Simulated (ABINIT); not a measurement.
AlPt3:

```
Pt Al
1.0
     3.88993    0.00000    0.00000
     0.00000    3.88993    0.00000
     0.00000    0.00000    3.88993
Pt Al
3 1
Direct
  0.50000 0.00000 0.50000
  0.50000 0.50000 0.00000
  0.00000 0.50000 0.50000
  0.00000 0.00000 0.00000
```

The cell comes from a database or a generator and needn't be the stable form of this composition.

Base run:

* Program: ABINIT 10.8.3 (patched build)
* Functional: PBE
* Potentials or basis: unnamed-code NC PBE
* Cutoff: 1143 eV
* k mesh: 7 × 7 × 7
* Occupations: fermi-dirac, width 0.05 eV
* Spin: no spin polarisation

Its results: band gap on the k mesh none (metal or under the smearing width); pressure 5.6 GPa.

Question: After a change of settings the same cell gave: band gap on the k mesh none (metal or under the smearing width); pressure 4.9 GPa. Which change was it?
A. potentials or basis from unnamed-code NC PBE to SG15 NC PBE v1.2; cutoff from 1143 eV to 952 eV; valence electrons from 57 to 65
B. potentials or basis from unnamed-code NC PBE to JTH PAW PBE v2.0; cutoff from 1143 eV to 435 eV; valence electrons from 57 to 33
C. potentials or basis from unnamed-code NC PBE to PseudoDojo NC SR PBE v0.5 standard

Answer: C.

Time and hardware: 8 timed runs behind this (PBE single point; inputs of 4 atoms) took 33 s to 2.8 min of wall time each (median 2.6 min), on one thread of Arm Neoverse V1. Launch command: `abinit run.abi > log 2>&1`. The hosts were shared with other jobs, which can slow a run.
